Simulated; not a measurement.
# ScGa3 (Pm-3m): further runs

One crystal, ScGa3, is run at these levels: LDA, PBE; tasks: elastic constants, phonons.

All numbers are computed with an electronic-structure code; they aren't measurements. Logs are shortened: lines on timing, memory, paths and dates and some standing lists are left out, and cuts for length are marked.

## (1) The structure

The structure is cubic, space group Pm-3m (No. 221). Conventional cell: a = 4.095 Å, b = 4.095 Å, c = 4.095 Å, α = 90.00°, β = 90.00°, γ = 90.00°. Around Ga (site symmetry 4/mmm) lie 8 Ga at 2.90 Å and 4 Sc at 2.90 Å. Sc (site symmetry m-3m) is surrounded by 12 Ga at 2.90 Å.

## (2) Elastic constants, LDA

The input, input.yaml:

```yaml
crystal:
  lattice:
    - [4.095, 0.0, 0.0]
    - [0.0, 4.095, 0.0]
    - [0.0, 0.0, 4.095]
  atoms:
    - { symbol: Ga, position: [0.5, 0.5, 0.0] }
    - { symbol: Ga, position: [0.5, 0.0, 0.5] }
    - { symbol: Ga, position: [0.0, 0.5, 0.5] }
    - { symbol: Sc, position: [0.0, 0.0, 0.0] }
hamiltonian:
  xc: lda
  pseudopotentials: { kind: paw }
kpoints:
  mp_grid: { grid: [5, 5, 5] }
scf:
  occupations: { method: fermi_dirac, width: 0.05 }
output:
  forces: true
  stress: true
elastic:
  mode: relaxed_ion
  stencil: two_point
```

Potentials or basis: built-in PAW.

Launch:

```console
$ dft run input.yaml --threads 2 --pin off --max-ram 5632MiB --backend cpu --events-out ev --progress --plain --runs-dir out
```

Log:

```text
Warning: RAYON_NUM_THREADS=2 ignored (pool sized by the plan → 2); use --threads N
Engine: dft, x86_64-unknown-linux-gnu
Pseudopotentials: kind: paw
Pseudopotential: Ga, paw, valence charge 13, recommended cutoff 420 eV (normal), Ga.paw
Pseudopotential: Sc, paw, valence charge 11, recommended cutoff 420 eV (normal), Sc.paw
Functional definition: SPW92
  exchange = slater_x
  correlation = pw_c
Crystal: 4 atoms, lattice volume = 68.669 Å³
Basis set: ecut = 420 eV, 1357 PW (Γ)
Bands: 30, of which v1, the nominal top of the filled ones, is band 25 counted from 1 (24 counted from 0)
Symmetry: 48 space group operations
Space group: Pm-3m (ITA 221), of the structure as read, at distance tolerance 4.1e-5 Å
k-points: 10 of 125
Non-local potential: Ga, projectors of the file, l = 0: 2, l = 1: 2, l = 2: 3, l = 3: 1
Non-local potential: Sc, projectors of the file, l = 0: 3, l = 1: 2, l = 2: 3, l = 3: 1
PAW form: soft (Blöchl's): semilocal exchange-correlation on the pseudo side does not see the compensation charge
PAW frozen core: Ga, regenerated for the run's functional, and the local potential with it (the file was generated under x = pbe(κ = 0.804, μ = 0.2195149727645171), c = pbe(β = 0.06672455060314922))
PAW frozen core: Sc, regenerated for the run's functional, and the local potential with it (the file was generated under x = pbe(κ = 0.804, μ = 0.2195149727645171), c = pbe(β = 0.06672455060314922))
PAW one-centre angular grid: Ga, 590 points (default); XC on 64 Gauss nodes
PAW one-centre angular grid: Sc, 590 points (default); XC on 64 Gauss nodes
Initial density: superposition of atomic densities (neutral atoms: chi_scale 0, normalization atom), corrected by the library's trained network
Initial wavefunctions: pseudopotential atomic-orbital guess
Functional: x = slater, c = lda
SCF iter   1: F=—  HF=-13212.180111 eV  |F-HF|=—  |Δ(HF+E_count)|=         —  Δρ=5.83e-3  dr2=9.11e-3  ethr=1.77e-3  ⟨swp⟩=5.7  Hψ=1205  notcnv=0
preconditioner: auto → Resta (q_TF=auto, 2.588 Å⁻¹)  ε∞=4.8  [insulator: Δε(μ)=0.343 eV  Ē_g=15.894 eV  σ=0.050 eV  W_gap=0.87  n_scr=18 (ndim 8)  ℏωp=31.0 eV  f_vac=0.000  D(μ)=1.23/eV (n_scr^D=6)  ε∞_Penn≈4.8]
SCF iter   2: F=—  HF=-13212.178252 eV  |F-HF|=—  |Δ(HF+E_count)|=   1.86e-3  Δρ=2.60e-3  dr2=2.46e-3  ethr=1.82e-5  ⟨swp⟩=2.0  Hψ=635  notcnv=0  defer=3
SCF iter   3: F=—  HF=-13212.178004 eV  |F-HF|=—  |Δ(HF+E_count)|=   2.48e-4  Δρ=1.29e-3  dr2=5.36e-4  ethr=4.93e-6  ⟨swp⟩=2.3  Hψ=501  notcnv=0  defer=3
SCF iter   4: F=—  HF=-13212.177935 eV  |F-HF|=—  |Δ(HF+E_count)|=   6.89e-5  Δρ=2.70e-4  dr2=5.71e-5  ethr=1.07e-6  ⟨swp⟩=2.0  Hψ=507  notcnv=0  defer=3
SCF iter   5: F=—  HF=-13212.177911 eV  |F-HF|=—  |Δ(HF+E_count)|=   2.45e-5  Δρ=6.62e-5  dr2=1.18e-6  ethr=1.14e-7  ⟨swp⟩=2.0  Hψ=536  notcnv=0  defer=3
SCF iter   6: F=—  HF=-13212.177907 eV  |F-HF|=—  |Δ(HF+E_count)|=   3.42e-6  Δρ=6.69e-6  dr2=2.12e-8  ethr=2.36e-9  ⟨swp⟩=2.2  Hψ=514  notcnv=0  defer=3
SCF iter   7: F=—  HF=-13212.177907 eV  |F-HF|=—  |Δ(HF+E_count)|=   5.97e-9  Δρ=1.50e-6  dr2=1.18e-9  ethr=4.24e-11  ⟨swp⟩=2.0  Hψ=321  notcnv=0  defer=3
SCF iter   8: F=—  HF=-13212.177907 eV  |F-HF|=—  |Δ(HF+E_count)|=  8.55e-11  Δρ=2.60e-7  dr2=4.22e-11  ethr=2.36e-12  ⟨swp⟩=2.9  Hψ=530  notcnv=0  defer=3
SCF iter   9: F=—  HF=-13212.177907 eV  |F-HF|=—  |Δ(HF+E_count)|=  1.09e-11  Δρ=4.51e-8  dr2=1.52e-12  ethr=8.45e-14 (applied; sched 1.00e-12)  ⟨swp⟩=2.0  Hψ=515  notcnv=0  defer=3
SCF iter  10: F=-13212.177907 eV  HF=-13212.177907 eV  |F-HF|=3.64e-12  |Δ(HF+E_count)|=  5.46e-12  Δρ=1.14e-8  dr2=5.11e-14  ethr=1.00e-12  ⟨swp⟩=5.1  Hψ=1110  notcnv=0
SCF 1 converged in 10 iterations: F = -13212.177907 eV  dr2 = 5.11e-14
Crystal: 4 atoms, lattice volume = 68.532 Å³
Symmetry: 16 space group operations
k-points: 18 of 125
Initial density: handed on by an earlier stage of this run
Initial wavefunctions: those handed on with the density
iter 1 solved again at ethr=1.14e-7 eV; its pass at ethr=3.10e-3 eV (dr2=5.69e-5 eV) is discarded
SCF iter   1: F=—  HF=-13212.183024 eV  |F-HF|=—  |Δ(HF+E_count)|=         —  Δρ=1.99e-4  dr2=5.99e-5  ethr=1.14e-7  ⟨swp⟩=2.0  Hψ=2469  notcnv=0  defer=4
preconditioner: auto → Resta (q_TF=auto, 2.589 Å⁻¹)  ε∞=4.8  [insulator: Δε(μ)=0.346 eV  Ē_g=15.896 eV  σ=0.050 eV  W_gap=0.86  n_scr=18 (ndim 8)  ℏωp=31.1 eV  f_vac=0.000  D(μ)=1.20/eV (n_scr^D=6)  ε∞_Penn≈4.8]
[... 32 lines left out ...]
SCF iter   8: F=-13212.177876 eV  HF=-13212.177876 eV  |F-HF|=0.00e0  |Δ(HF+E_count)|=  1.82e-12  Δρ=1.36e-8  dr2=7.47e-14  ethr=1.00e-12  ⟨swp⟩=2.7  Hψ=3207  notcnv=0
SCF 4 converged in 8 iterations: F = -13212.177876 eV  dr2 = 7.47e-14
iter 1 solved again at ethr=3.01e-10 eV; its pass at ethr=3.10e-3 eV (dr2=1.50e-7 eV) is discarded
SCF iter   1: F=—  HF=-13212.177871 eV  |F-HF|=—  |Δ(HF+E_count)|=         —  Δρ=1.00e-4  dr2=1.51e-7  ethr=3.01e-10  ⟨swp⟩=1.6  Hψ=3397  notcnv=0  defer=4
preconditioner: auto → Resta (q_TF=auto, 2.588 Å⁻¹)  ε∞=4.8  [insulator: Δε(μ)=0.342 eV  Ē_g=15.894 eV  σ=0.050 eV  W_gap=0.86  n_scr=18 (ndim 8)  ℏωp=31.0 eV  f_vac=0.000  D(μ)=1.21/eV (n_scr^D=6)  ε∞_Penn≈4.8]
SCF iter   2: F=—  HF=-13212.177875 eV  |F-HF|=—  |Δ(HF+E_count)|=   3.34e-6  Δρ=5.07e-5  dr2=3.92e-8  ethr=3.01e-10  ⟨swp⟩=1.0  Hψ=805  notcnv=0  defer=4
SCF iter   3: F=—  HF=-13212.177876 eV  |F-HF|=—  |Δ(HF+E_count)|=   1.15e-6  Δρ=4.63e-7  dr2=2.21e-10  ethr=7.85e-11  ⟨swp⟩=1.0  Hψ=805  notcnv=0  defer=4
SCF iter   4: F=—  HF=-13212.177876 eV  |F-HF|=—  |Δ(HF+E_count)|=  4.37e-11  Δρ=2.40e-7  dr2=3.13e-11  ethr=4.42e-13 (applied; sched 1.00e-12)  ⟨swp⟩=2.0  Hψ=1467  notcnv=0  defer=4
SCF iter   5: F=—  HF=-13212.177876 eV  |F-HF|=—  |Δ(HF+E_count)|=  1.82e-12  Δρ=8.27e-8  dr2=3.52e-12  ethr=6.25e-14 (applied; sched 1.00e-12)  ⟨swp⟩=2.0  Hψ=1368  notcnv=0  defer=4
SCF iter   6: F=—  HF=-13212.177876 eV  |F-HF|=—  |Δ(HF+E_count)|=  3.64e-12  Δρ=1.81e-8  dr2=1.93e-13  ethr=7.04e-15 (applied; sched 1.00e-12)  ⟨swp⟩=2.0  Hψ=1374  notcnv=0  defer=5
SCF iter   7: F=-13212.177876 eV  HF=-13212.177876 eV  |F-HF|=1.82e-12  |Δ(HF+E_count)|=  1.82e-12  Δρ=4.43e-9  dr2=1.20e-14  ethr=1.00e-12  ⟨swp⟩=3.9  Hψ=2608  notcnv=0
SCF 5 converged in 7 iterations: F = -13212.177876 eV  dr2 = 1.20e-14
SCF converged after 10 iterations
Free energy (F): -13212.177907 eV
Harris-Foulkes:  -13212.177907 eV  (|F-HF|=3.64e-12)
Internal energy: -13212.166916 eV  (E = F + TS)
E sigma→0 (E₀):  -13212.172411 eV
Entropy (-TS):   -0.010992 eV (-2.748 meV/atom)
Fermi energy:    11.471676 eV
--- Per-component energies (eV) ---
  E_band       = -186.317696
  E_kinetic    = 612.540066
  E_local      = -5868.298102  (includes V_loc(G=0)·N_el)
  E_nonlocal   = 1360.506452
  E_hartree    = 2682.849980
  E_xc         = -313.264845
  E_vxc        = -308.902516  (∫ρ·V_xc dr)
  E_paw        = -6641.911477  (= ΣΔE_a)
  E_vpaw       = -1347.863170  (= ΣTr[D̂ρ^β])
  E_aug_tail   = -0.000391  (compensation charges beyond the density's cutoff)
  E_ewald      = -5050.078961
  E_core_change = 5.490362  (= ΣΔE_core)
  E_smearing   = -0.010992  (= −TS)
  E_closure    = -0.000000  (closes the sum)
  Σ components = -13212.177907   (vs F -13212.177907, Δ=0.00e0)
--- Forces (eV/Å), atoms counted from 1 ---
  atom   1  Ga     0.00000000    -0.00000000     0.00000000
  atom   2  Ga    -0.00000000    -0.00000000    -0.00000000
  atom   3  Ga     0.00000000    -0.00000000     0.00000000
  atom   4  Sc     0.00000000    -0.00000000     0.00000000
  max |Σ_I F_I| component: 2.96e-29 eV/Å
--- Stress (GPa, compression-positive) ---
       -6.082245       0.000000       0.000000
        0.000000      -6.082245       0.000000
        0.000000       0.000000      -6.082245
  P = ⅓ Tr σ = -6.0822 GPa (-60.822 kbar)
--- Band table (eV; the first three rows and the last of 10) ---
  k-point 0: bands = ["-37.3248", "-16.2811", "-16.2811", "-16.2811", "-3.6510", "-3.6322", "-3.6322", "-3.6322", "-3.5076", "-3.5076", "-3.3743", "-3.3743", "-3.3743", "-3.3020", "-3.3020", "-3.1971", "-3.1777", "-3.1777", "-3.1777", "0.6050", "8.2999", "8.2999", "9.6153", "9.6153", "9.6153", "13.2117", "13.2117", "13.2117", "14.6489", "14.9047"]
  k-point 1: bands = ["-37.3243", "-16.2927", "-16.2807", "-16.2807", "-3.6226", "-3.6188", "-3.5950", "-3.5950", "-3.4968", "-3.4780", "-3.3832", "-3.3716", "-3.3716", "-3.3246", "-3.3015", "-3.2234", "-3.2234", "-3.2177", "-3.1776", "0.9736", "6.3251", "8.6074", "9.7199", "9.7199", "11.0591", "12.9973", "12.9973", "13.1750", "13.2453", "14.8847"]
  k-point 2: bands = ["-37.3236", "-16.3113", "-16.2801", "-16.2801", "-3.6054", "-3.5516", "-3.4969", "-3.4969", "-3.4728", "-3.4129", "-3.3994", "-3.3837", "-3.3799", "-3.3799", "-3.3227", "-3.3227", "-3.3047", "-3.2639", "-3.1776", "2.0161", "4.0741", "9.5366", "9.8639", "9.8639", "11.1026", "12.7161", "12.9672", "12.9672", "13.3014", "14.6386"]
  k-point 9: bands = ["-37.3215", "-16.3030", "-16.3019", "-16.3019", "-3.5597", "-3.5352", "-3.5305", "-3.5305", "-3.4783", "-3.4783", "-3.4524", "-3.3837", "-3.3532", "-3.3532", "-3.3377", "-3.3377", "-3.2301", "-3.2301", "-3.1995", "4.5433", "5.8777", "5.8777", "7.7307", "8.8562", "8.8562", "9.2194", "13.9879", "13.9879", "14.3684", "15.0204"]
--- Elastic constants: 2 strain directions × 2 members + reference (group order 48) ---
  dense FFT box of the reference and of every strained cell: 30×30×30
  strains applied: 11, 23; error gains: componentwise 1.00 (the most a stress slope's error grows in a printed constant), spectral 1.73 (1 for all six strains in a standard setting)
  C = ∂σ_k/∂η_j (tension-positive GPa; Voigt order 11 22 33 23 13 12):
       125.438     37.736     37.736     -0.000     -0.000     -0.000
        37.736    125.438     37.736     -0.000     -0.000     -0.000
        37.736     37.736    125.438     -0.000     -0.000     -0.000
         0.000      0.000     -0.000     37.639      0.000     -0.000
         0.000      0.000     -0.000     -0.000     37.639      0.000
         0.000     -0.000      0.000      0.000      0.000     37.639
  reference stress σ⁰ (GPa):      6.082      6.082      6.082     -0.000     -0.000     -0.000
  C* (energy form; C + prestress term) asymmetry max|C*_kj − C*_jk| = 2.132e-14 GPa — a small one proves nothing (zero by symmetry where the batch's group is 432, −43m or m−3m); a large one is finite-difference/SCF noise where every solve meets its electron count
  moduli (Voigt/Reuss/Hill, GPa): K = 66.97/66.97/66.97   G = 40.12/39.90/40.01   E = 100.10   ν = 0.251
  mechanically stable: yes (min eigenvalue of sym C = 37.64 GPa)
  strain η (Voigt 11):  stress-route row diagonal C_11 = 125.44 GPa, energy-path curvature d²(F+E_count+ΔE)/dδ²/Ω₀ = 125.00 GPa
         δ    σ_11 (GPa)             F (eV)   n_scf  n_hpsi   n_pw
    -2.000e-3       5.8256      -13212.1830054      10   11438   1357   relax 0 steps, max|allowed force component| 1.06e-28 eV/Å
     2.000e-3       6.3274      -13212.1725856       7    8167   1357   relax 0 steps, max|allowed force component| 2.60e-29 eV/Å
  strain η (Voigt 23):  stress-route row diagonal C_44 = 37.64 GPa, energy-path curvature d²(F+E_count+ΔE)/dδ²/Ω₀ = 34.62 GPa
         δ    σ_23 (GPa)             F (eV)   n_scf  n_hpsi   n_pw
    -2.000e-3      -0.0753      -13212.1778759       8   15011   1357   relax 0 steps, max|allowed force component| 1.97e-29 eV/Å
     2.000e-3       0.0753      -13212.1778759       7   12332   1357   relax 0 steps, max|allowed force component| 1.89e-29 eV/Å
```

Wall time 3.8 s (2 threads of Intel Xeon 6975P-C (Granite Rapids), shared host); peak memory 0.45 GiB.

What came out:

```yaml
Free_energy: -13212.1779 eV
Pressure: -6.1 GPa
Band_gap_on_the_k_mesh: none (metal or under the smearing width)
Elastic_constants_C11_C12_C44: 125, 38, 38 GPa
Voigt_bulk_modulus: 67 GPa
```

Levels at points of the mesh, in eV from the Fermi level:
```tsv
k point	band 23	band 24	band 25	band 26	band 27	band 28
(0.00, 0.00, 0.00)	-1.86	-1.86	-1.86	1.74	1.74	1.74
```

Elastic tensor in Voigt notation (GPa, in the Cartesian axes of the cell as first typed):
```
125  38  38   0   0   0
 38 125  38   0   0   0
 38  38 125   0   0   0
  0   0   0  38   0   0
  0   0   0   0  38   0
  0   0   0   0   0  38
```

Caveat: the cell is more than 3 GPa from zero pressure, which shifts response properties; elastic constants of metals need much finer meshes, so these are rough; the PAW data sets come from PBE, with cores solved anew for the run's functional, which leaves a small shift of forces and pressure.

[end of part 1 of 2]
